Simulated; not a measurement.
**Cr on a Ta site in Ta₂O₅**

Computed with an electronic-structure code, DFT PBEsol, scalar-relativistic, plane waves, PAW. (420 eV cutoff, 2×2×2 k-mesh, Gaussian smearing of 0.01 eV, collinear spin)

Host crystal, relaxed:

```cif
data_structure
_symmetry_space_group_name_H-M 'P 1'
_symmetry_Int_Tables_number 1
_cell_length_a 3.8395
_cell_length_b 3.8598
_cell_length_c 6.7788
_cell_angle_alpha 90.000
_cell_angle_beta 106.374
_cell_angle_gamma 90.000
_cell_volume 96.39
loop_
_atom_site_label
_atom_site_type_symbol
_atom_site_fract_x
_atom_site_fract_y
_atom_site_fract_z
_atom_site_occupancy
Ta1 Ta 0.64637 0.00000 0.79215 1
Ta2 Ta 0.35363 0.00000 0.20785 1
O1 O 0.65055 0.50000 0.79907 1
O2 O 0.34945 0.50000 0.20093 1
O3 O 0.18550 0.00000 0.87029 1
O4 O 0.81450 0.00000 0.12971 1
O5 O 0.50000 0.00000 0.50000 1
```

Supercell of 28 atoms, rows in host cell vectors: -2 0 0; 0 2 0; 0 -1 -1. Atoms relax at the host's cell, keeping the symmetry that the supercell leaves at the site. The cell is small, so energies carry finite-size errors of tenths of an eV. The host's Kohn–Sham gap is 2.16 eV. Atoms are taken from and returned to the elements' standard states.

Spin-orbit coupling is left out, which matters for the bands and energies of heavy elements.

Defect: Cr on a Ta site at (0.646, 0.000, 0.792) of the host cell.

Task: What is the formation energy of the neutral defect?

Result: 5.16 eV.

Task: Does the neutral defect carry a moment, and how do its surroundings relax?

Result: It changes the cell's moment by 1.00 μB. The nearest neighbours before are 1 O at 1.90 Å, 2 O at 1.93 Å, 2 O at 1.99 Å, 1 O at 2.19 Å; after relaxation the atoms near the site are 2 O at 1.76 Å, 1 O at 1.85 Å, 1 O at 1.91 Å, 1 O at 2.02 Å, 1 O at 2.09 Å; the largest move is 0.19 Å.

Run times: 5 of the runs behind this needed 4.1 s to 3.2 min of wall time each (median 8.7 s), on 1 to 4 threads of Arm Neoverse V1 or Intel Xeon 6975P-C (Granite Rapids), where recorded. Among them: PBEsol single point, 8.7 s on 4 threads; PBEsol relaxation, 3.2 min on 4 threads. Launch command of the longest: `dft run input.yaml --threads 4 --pin off --max-ram 10240MiB --backend cpu --events-out ev --progress --plain --runs-dir out`. This isn't a like-for-like benchmark. Some machines were shared, so the times are rough. The program was a development build.
